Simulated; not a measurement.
# NaCuO2, settings compared

Launch command:

```bash
dft run input.yaml --threads 1 --pin off --max-ram 2560MiB --backend cpu --events-out ev --progress --plain --runs-dir out
```

Input:

```yaml
crystal:
  lattice:
    - [6.39640097, 0.0, 0.0]
    - [6.34223822, -1.38347651, -5.28108948]
    - [6.34223822, 1.38347651, -5.28108948]
  atoms:
    - { symbol: Na, position: [0.25, 0.25, 0.25] }
    - { symbol: Na, position: [0.75, 0.75, 0.75] }
    - { symbol: O, position: [0.22205, 0.11135, 0.11135] }
    - { symbol: O, position: [0.72205, 0.61135, 0.61135] }
    - { symbol: O, position: [0.27795, 0.38865, 0.38865] }
    - { symbol: O, position: [0.77795, 0.88865, 0.88865] }
    - { symbol: Cu, position: [0.0, 0.0, 0.0] }
    - { symbol: Cu, position: [0.5, 0.5, 0.5] }
kpoints:
  mp_grid: { grid: [5, 7, 7], shift: [0, 0, 0] }
magnetization:
  spin_polarized: true
scf:
  occupations: { method: fermi_dirac }
hamiltonian:
  pseudopotentials: { kind: paw }
  xc: r2scan
  hubbard: { projectors: atomic, sites: [{ species: Cu, l: d, u_eff: 1.83 }] }
basis:
  ecutwfc: 500
output:
  forces: true
  stress: true
  eigenvalues: true
```

Origin of the cell: a database entry, scaled a little.

The smearing width isn't typed, so it takes its default of 0.1 eV.

Output of this run (shortened):

```
basis.fft_grid_basis auto: the FFT boxes are laid along the combinations [[1, 0, -1], [0, 1, -1], [1, 0, 0]] of the cell's own vectors, 5.460, 2.767 and 6.396 Å long. The dense box has 40×24×48 points. […]
band count auto-derived: 49 (N_el = 80.0; filled up to band 40; 48 by the electrons, moments and atoms)
Pseudopotentials: kind: paw
Pseudopotential: Na, paw, valence charge 9, recommended cutoff 500 eV (meta_gga), Na.paw
Pseudopotential: O, paw, valence charge 6, recommended cutoff 500 eV (meta_gga), O.paw
Pseudopotential: Cu, paw, valence charge 19, recommended cutoff 500 eV (meta_gga), Cu.paw
Functional definition: r2SCAN
  exchange = r2scan_x(k0 = k0, k1 = k1, a1 = a1)
  correlation = r2scan_c
Crystal: 8 atoms, lattice volume = 93.468 Å³
Basis set: ecut = 500 eV, 2357 PW (Γ), FFT grids on a1−a3, a2−a3, a1, exchange–correlation on 160×96×192 points (64 copies of the dense FFT grid, shifted against one another)
[… 13 lines left out …]
Initial density: superposition of atomic densities (chi_scale 0.1, normalization cell, long waves kept (reshape's long-wave potential 0.06 eV rms))
Functional: x = r2scan, c = r2scan; τ floored in thin density (d = 2e-4 eV/Å³)
SCF iter   1: F=—  HF=-18512.667971 eV  Δρ=4.58e-2  dr2=5.57e0  dr2_τ=3.68e-2  dr2_m=0.00e0  M=0.000 μB ∫|m|=0.000 μB  defer=33
SCF iter   2: F=—  HF=-18512.172293 eV  Δρ=2.99e-2  dr2=2.46e0  dr2_τ=2.78e-2  dr2_m=0.00e0  M=0.000 μB ∫|m|=0.000 μB  defer=139
SCF iter   3: F=—  HF=-18511.991434 eV  Δρ=2.43e-2  dr2=1.74e0  dr2_τ=6.32e-3  dr2_m=0.00e0  M=0.000 μB ∫|m|=0.000 μB  defer=137
SCF iter   4: F=—  HF=-18508.233153 eV  Δρ=8.57e-2  dr2=1.11e0  dr2_τ=1.51e-1  dr2_m=4.65e0  M=3.927 μB ∫|m|=3.928 μB  defer=137
SCF iter   5: F=—  HF=-18510.710768 eV  Δρ=4.21e-2  dr2=1.78e-1  dr2_τ=4.73e-2  dr2_m=1.27e0  M=1.277 μB ∫|m|=1.667 μB  defer=251
[… 6 lines left out …]
SCF iter  12: F=—  HF=-18511.991242 eV  Δρ=1.40e-4  dr2=4.23e-5  dr2_τ=1.11e-6  dr2_m=0.00e0  M=0.000 μB ∫|m|=0.000 μB  defer=105
SCF iter  13: F=—  HF=-18511.991331 eV  Δρ=4.63e-4  dr2=4.93e-4  dr2_τ=7.77e-7  dr2_m=0.00e0  M=0.000 μB ∫|m|=0.000 μB  defer=106  recentre
SCF iter  14: F=—  HF=-18511.991227 eV  Δρ=7.52e-5  dr2=1.41e-5  dr2_τ=2.14e-7  dr2_m=0.00e0  M=0.000 μB ∫|m|=0.000 μB  defer=106
SCF iter  15: F=—  HF=-18511.991222 eV  Δρ=2.35e-5  dr2=1.30e-6  dr2_τ=1.65e-8  dr2_m=0.00e0  M=0.000 μB ∫|m|=0.000 μB  defer=106
SCF iter  16: F=-18511.991222 eV  HF=-18511.991222 eV  Δρ=2.22e-6  dr2=1.61e-8  dr2_τ=3.30e-10  dr2_m=0.00e0  M=0.000 μB ∫|m|=0.000 μB
SCF 1 converged in 16 iterations: F = -18511.991222 eV  dr2 = 1.61e-8
SCF converged after 16 iterations
Magnetization: 0.0000 μB (40.0000 up, 40.0000 down)
Absolute magnetization: 0.0000 μB (∫|ρ↑−ρ↓|)
Spin contamination: 0.0000 ħ² per cell (⟨S²⟩ above its minimum at these occupations)
Per-site moments (μB) at R_I (Å): [(0.0, 0.980330), (0.0, 0.980330), (0.0, 0.764047), (0.0, 0.764047), (0.0, 0.764047), (0.0, 0.764047), (0.0, 0.764047), (0.0, 0.764047)]
Free energy (F): -18511.991222 eV
Harris-Foulkes:  -18511.991222 eV  (|F-HF|=5.11e-9)
Internal energy: -18511.987214 eV  (E = F + TS)
E sigma→0 (E₀):  -18511.989218 eV
Entropy (-TS):   -0.004008 eV (-0.501 meV/atom)
Fermi energy:    6.504831 eV
--- Per-component energies (eV) ---
  E_band       = -1585.475755
  E_kinetic    = 1534.133615
  E_local      = -14697.160555  (includes V_loc(G=0)·N_el)
  E_nonlocal   = 1190.248202
  E_hartree    = 6158.319980
  E_xc         = -534.298187
  E_vxc        = -782.085369  (∫ρ·V_xc dr)
  E_hubbard    = 0.835257  (on-site DFT+U / exact-exchange correction)
  E_vhub       = -15.504299  (the Hubbard potential's part of the band-sum identity)
  E_paw        = -4505.634970  (= ΣΔE_a)
  E_vpaw       = -1186.883751  (= ΣTr[D̂ρ^β])
  E_aug_tail   = 0.004197  (compensation charges beyond the density's cutoff)
  E_vtau       = 55.127362  (kinetic-family band-sum trace: ∫τ·v_τ [+ j·A + Jᵃ·Aᵃ] dr)
  E_ewald      = -7657.652237
[… 9 lines left out …]
  atom   5  O     -0.155860     0.000000    -0.268336
  atom   6  O     -0.155860     0.000000    -0.268336
  atom   7  Cu     0.000000     0.000000    -0.000000
  atom   8  Cu     0.000000     0.000000    -0.000000
  max |Σ_I F_I| component: 5.55e-17 eV/Å
--- Stress (GPa, compression-positive) ---
       -1.741698       0.000000      -1.260372
        0.000000      -5.855189       0.000000
       -1.260381       0.000000      -5.199389
  P = ⅓ Tr σ = -4.2654 GPa (-42.654 kbar)
Occupation matrices written to <dir>
```

The same input was run again with these changes:

1. `scf.occupations.method` fermi_dirac → cold; `scf.occupations.width` default → 0.05
2. `hamiltonian.dispersion` default → d4; `scf.convergence.dr2_threshold` default → 1.0e-11; `hamiltonian.xc` r2scan → pbesol
3. `hamiltonian.dispersion` default → d4; `scf.mixing.algorithm` default → broyden; `scf.mixing.beta` default → 0.5; `scf.mixing.ndim` default → 4
4. `basis.ecutwfc` 500 → "350 eV"; `scf.lower_state_search` default → light

| run | end | SCF iterations | P (GPa) | max force component (eV/Å) | moment (μB) | ΔE(σ→0) (meV/atom) |
| --- | --- | --- | --- | --- | --- | --- |
| base | converged | 16 | -4.27 | 0.268 | 0.00 | 0 |
| 1 | converged | 16 | -4.28 | 0.270 | 0.00 | -0.18 |
| 2 | converged | 20 | -4.73 | 0.270 | 0.00 | – |
| 3 | converged | 18 | -5.07 | 0.266 | 0.00 | – |
| 4 | converged | 16 | -4.45 | 0.280 | 0.00 | 45.64 |

Energies are compared only where functional, datasets, charge and starting cell are the same.

Not properties of the system: run 4 (too coarse or loose: `basis.ecutwfc` = "350 eV").

Caveats of the base run: spin is on but no moment was typed.

Run 4: the cutoff lies below the datasets' advice.

Time of the base run: 71 s of wall time on 1 CPU thread(s) of a shared host, from the program's own first density.
